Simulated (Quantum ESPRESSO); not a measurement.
Input of a Quantum ESPRESSO 7.5 run:

File run.py:

```python
import numpy as np
from ase.calculators.espresso import Espresso, EspressoProfile
import spglib
from ase import Atoms
from ase.io import read

atoms = read('CaF2.cif')
cell, pos, num = spglib.standardize_cell((atoms.cell[:], atoms.get_scaled_positions(), atoms.numbers), to_primitive=True, symprec=1e-4)
atoms = Atoms(numbers=num, cell=cell, scaled_positions=pos, pbc=True)

input_data = {
    'control': {'calculation': 'scf', 'prefix': 'pwscf', 'outdir': './tmp', 'tprnfor': True, 'tstress': True, 'disk_io': 'nowf'},
    'system': {'ecutwfc': 55.0, 'ecutrho': 440.0, 'nbnd': 19, 'occupations': 'smearing', 'smearing': 'fd', 'degauss': 0.00367493},
    'electrons': {'conv_thr': 6e-10, 'electron_maxstep': 120, 'mixing_beta': 0.5},
}
pseudopotentials = {'Ca': 'Ca_pbe_v1.uspp.F.UPF', 'F': 'f_pbe_v1.4.uspp.F.UPF'}
profile = EspressoProfile(command='pw.x', pseudo_dir='pseudo')
dft = Espresso(profile=profile, input_data=input_data, pseudopotentials=pseudopotentials, kpts=(7, 7, 9), koffset=(0, 0, 0))
atoms.calc = dft

print(f'energy {atoms.get_potential_energy():.8f} eV')
print('forces (eV/A)')
print(np.round(atoms.get_forces(), 6))
print('stress (eV/A^3, Voigt)')
print(np.round(atoms.get_stress(), 8))
print(f'Fermi level {dft.get_fermi_level():.4f} eV')
```

CaF2.cif

```cif
data_CaF2
_cell_length_a 3.74957300
_cell_length_b 3.74957300
_cell_length_c 3.02289400
_cell_angle_alpha 90.00000000
_cell_angle_beta 90.00000000
_cell_angle_gamma 90.00000000
_space_group_name_H-M_alt 'P4/mmm'
_space_group_name_Hall '-P 4 2'
_space_group_IT_number 123
loop_
_space_group_symop_operation_xyz
'x,y,z'
'-x,-y,-z'
'-y,x,z'
'y,-x,-z'
'-x,-y,z'
'x,y,-z'
'y,-x,z'
'-y,x,-z'
'x,-y,-z'
'-x,y,z'
'-y,-x,-z'
'y,x,z'
'-x,y,-z'
'x,-y,z'
'y,x,-z'
'-y,-x,z'
loop_
_atom_site_label
_atom_site_type_symbol
_atom_site_symmetry_multiplicity
_atom_site_Wyckoff_symbol
_atom_site_fract_x
_atom_site_fract_y
_atom_site_fract_z
_atom_site_occupancy
Ca1 Ca 1 b 0.0000000000 0.0000000000 0.5000000000 1
F1 F 2 f 0.5000000000 0.0000000000 0.0000000000 1
```

Potentials or basis: SSSP 1.3 efficiency PBE.

The run is started by

```console
$ OMP_NUM_THREADS=1 python run.py
```

(1) Predict the pressure.

(2) Estimate the band gap on the k mesh.

## Answers

(1) -0.3 GPa.

(2) 5.21 eV, indirect (least direct gap 5.75 eV).

Caveat: an odd mesh through Γ misses points on the zone boundary, where band edges often lie.

Run time: a run of the PBE single point behind this (3 atoms in its input) took 29 s of wall time on one thread of Arm Neoverse V1. The host was shared with other jobs.
